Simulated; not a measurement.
# YN across functionals

```
Y N
1.0
     0.00000    2.43850    2.43850
     2.43850    0.00000    2.43850
     2.43850    2.43850    0.00000
Y N
1 1
Direct
  0.00000 0.00000 0.00000
  0.50000 0.50000 0.50000
```

Atoms are numbered in the order listed.

The cell is COD entry 9008768, as deposited and not checked against the literature; nothing was relaxed.

One fixed cell is solved with several functionals by full-potential LAPW, scalar-relativistically. A positive pressure means that the functional wants a larger cell.

The runs use a Γ-centred 9×9×9 k mesh, Fermi–Dirac smearing of 0.03 eV, basis error target 0.5 meV/atom, no spin polarisation.

Gaps under 0.4 eV may close at points that the mesh misses.

(1) One of the runs gave P (GPa) = -2.07, gap over the k mesh and a high-symmetry path (eV) = 0.10, lowest level at Γ above −25 eV, from the valence-band top or, without a gap, the Fermi level (eV) = -20.30. Which setting was it?
A. LDA
B. PBE
C. PBEsol
D. r²SCAN

Results:

(1) C. The full set:
| setting | P (GPa) | gap over the k mesh and a high-symmetry path (eV) | lowest level at Γ above −25 eV, from the valence-band top or, without a gap, the Fermi level (eV) |
| --- | --- | --- | --- |
| PBE | 2.99 | 0.18 | -20.41 |
| LDA | -5.91 | 0.08 | -20.28 |
| PBEsol | -2.07 | 0.10 | -20.30 |
| r²SCAN | 2.02 | 0.56 | -21.14 |

Timing: 4 timed runs behind this (inputs of 2 atoms) took 7 to 13 s of wall time each, on one thread (processor not recorded). The program was a development build.
